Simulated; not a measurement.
A run of the program is set up as follows.

Contents of input.yaml:

```yaml
crystal:
  lattice:
    - [3.0, 0.0, 0.0]
    - [0.0, 3.0, 0.0]
    - [0.0, 0.0, 3.38]
  atoms:
    - { symbol: Ru, position: [0.5, 0.5, 0.5] }
    - { symbol: Nb, position: [0.0, 0.0, 0.0] }
hamiltonian:
  xc: lda
  pseudopotentials: { kind: paw }
kpoints:
  mp_grid: { grid: [9, 9, 8] }
scf:
  occupations: { method: fermi_dirac, width: 0.05 }
output:
  forces: true
  stress: true
  eigenvalues: true
relax:
  f_tol: 0.01
  max_steps: 40
  cell: { stress_tol: 0.05, p_target: 2.0 }
```

Potentials or basis: built-in PAW.

The run is started by

```bash
$ dft run input.yaml --threads 2 --pin off --max-ram 5632MiB --backend cpu --events-out ev --progress --plain --runs-dir out
```

Task: Predict the relaxed volume.

Result: 15.08 Å³/atom.

Task: What does it give for the band gap on the k mesh?

Result: None (metal or under the smearing width).

The path:
| step | energy change (eV) | largest force (eV/Å) | volume (Å³) |
| --- | --- | --- | --- |
| 1 | 0.0000 | 0.0000 | 30.42 |
| 2 | -0.0008 | 0.0000 | 30.18 |
| 3 | -0.0008 | 0.0000 | 30.17 |
| 4 | -0.0008 | 0.0000 | 30.16 |
| 5 | -0.0007 | 0.0000 | 30.16 |

Caveat: the plane-wave basis is chosen anew once the cell has moved, so the energies of steps on either side of that aren't comparable; the PAW data sets come from PBE, with cores solved anew for the run's functional, which leaves a small shift of forces and pressure. Zero-point motion and thermal expansion aren't in these numbers.

The LDA cell relaxation behind this (2 atoms in its input) took 7.5 s of wall time on 2 threads of Arm Neoverse V2, with a peak memory of 0.34 GiB. The host was shared, and the program was a development build.
